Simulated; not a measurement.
Point defect: Mn on an Al site in AlAs

These are results of an electronic-structure code, DFT PBE, scalar-relativistic, plane waves, PAW, not measurements. Settings: 420 eV cutoff, 2×2×2 k-mesh, shifted by half a step, Gaussian smearing of 0.01 eV, collinear spin.

Host crystal, relaxed:

```cif
data_structure
_symmetry_space_group_name_H-M 'P 1'
_symmetry_Int_Tables_number 1
_cell_length_a 4.0502
_cell_length_b 4.0502
_cell_length_c 4.0502
_cell_angle_alpha 60.000
_cell_angle_beta 60.000
_cell_angle_gamma 60.000
_cell_volume 46.98
loop_
_atom_site_label
_atom_site_type_symbol
_atom_site_fract_x
_atom_site_fract_y
_atom_site_fract_z
_atom_site_occupancy
Al1 Al 0.00000 0.00000 0.00000 1
As1 As 0.75000 0.75000 0.75000 1
```

Supercell of 32 atoms, rows in host cell vectors: 1 1 -3; 1 1 1; 1 -3 1. Atoms relax at the host's cell from a start displaced at random by 0.05 Å near the defect, so other minima may exist. The cell is small, so energies carry finite-size errors of tenths of an eV. The host's Kohn–Sham gap is 1.50 eV.

Defect: Mn on an Al site at (0.000, 0.000, 0.000) of the host cell, charge -1.

**Question.** Give the relaxed supercell.

**Answer.**
```xyz
32
Lattice="-5.7279 -5.7279 5.7279 5.7279 5.7279 5.7279 -5.7279 5.7279 -5.7279" Properties=species:S:1:pos:R:3 pbc="T T T"
Mn   -5.7273    2.8619    2.8649
Al    0.0290    5.7281   -0.0001
Al   -2.8656    2.8345    5.7276
Al    0.0008    2.8621    2.8653
Al    2.8672    5.7241    2.8940
Al   -5.7272   -2.8659    2.8654
Al    0.0290   -0.0034    5.7314
Al    2.8674    2.8904    5.7276
Al   -0.0272   -0.0037   -0.0003
Al   -2.8607   -2.8936    5.7318
Al   -2.8655    5.7238    2.8379
Al   -5.7272    2.8619   -2.8624
Al   -2.8607    5.7281   -2.8899
Al   -5.7551    0.0000    0.0035
Al   -2.8653    2.8903    0.0041
Al   -2.8654    0.0003    2.8938
As    4.2837    4.3077    4.3113
As   -1.4229    7.1662    1.4261
As   -4.3036    4.2859   -4.3017
As   -1.4389    4.2854    4.2890
As   -4.3035    1.4388   -1.4224
As   -1.4225    4.3017   -1.4385
As   -1.4230    1.4225    7.1698
As   -4.3035   -1.4261    1.4420
As   -1.4390    1.4385    1.4421
As    1.4409    4.2857    1.4423
As   -4.3035   -4.3053    4.2892
As   -1.4226   -1.4421    4.3053
As    1.4409    1.4391    4.2890
As   -7.1727    1.4160    1.4196
As   -4.2816    4.3081    1.4200
As   -4.2818    1.4165    4.3115
```
Around the defect: 4 As at 2.50 Å. The run ended with a moment of 5.00 μB, which may not be the ground spin state.

Wall time of the runs with 32 atoms in the input, where recorded: PBE single point, 13 s on 4 threads of Arm Neoverse V1; PBE relaxation (3 runs), 87 s to 1.9 min each on 4 threads of Intel Xeon 6975P-C (Granite Rapids). Launch command of the longest: `dft run input.yaml --threads 4 --pin off --max-ram 10240MiB --backend cpu --events-out ev --progress --plain --runs-dir out`. This isn't a like-for-like benchmark. The machines were shared, and the program was a development build.
